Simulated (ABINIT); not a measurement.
Here is an ABINIT 10.8.3 (patched build) calculation.

File run.abi:

```
ndtset 7
getwfk -1
scalecart1 3*0.9795861087
scalecart2 3*0.9864848297
scalecart3 3*0.9932883884
scalecart4 3*1.0000000000
scalecart5 3*1.0066227096
scalecart6 3*1.0131594038
scalecart7 3*1.0196128224

pp_dirpath "./"
pseudos "Hg.GGA_PBE-JTH.xml, S.GGA_PBE-JTH.xml"

acell 3*1.0 Angstrom
rprim
     0.0000000000     2.7907650000     2.7907650000
     2.7907650000     0.0000000000     2.7907650000
     2.7907650000     2.7907650000     0.0000000000
ntypat 2
znucl 80 16
natom 2
typat 1 2
xred
     0.0000000000     0.0000000000     0.0000000000
     0.5000000000     0.5000000000     0.5000000000

ecut 20.0
pawecutdg 40.0

kptopt 1
ngkpt 8 8 8
nshiftk 1
shiftk 0.0 0.0 0.0

ixc 11
vdw_xc 6

nband 13
occopt 3
tsmear 0.05 eV

nstep 100
tolvrs 1.0e-9

iomode 3
prtwf 1
prtden 0
prteig 0
prtebands 0
enunit 1
```

Potentials or basis: JTH PAW PBE v2.0.

Launch:

```sh
$ abinit run.abi > log 2>&1
```

Q: Estimate the pressure derivative of the bulk modulus.

A: 5.4.

Q: What does it give for the equilibrium volume?

A: 20.83 Å³/atom.

Energy against volume, from the lowest point:
```tsv
volume (Å³/atom)	energy (meV/atom)
20.431	1.92
20.866	0.00
21.301	2.57
21.736	8.98
22.170	18.76
22.605	31.52
23.040	46.85
```

Caveat: pressures at fixed basis lie under the slope of the energies. The run has no spin-orbit coupling, so splittings on Hg are missing.

The PBE+D3 equation of state behind this (2 atoms in its input) needed 1.9 min on one thread of Arm Neoverse V2. The host was shared, so the time is rough.
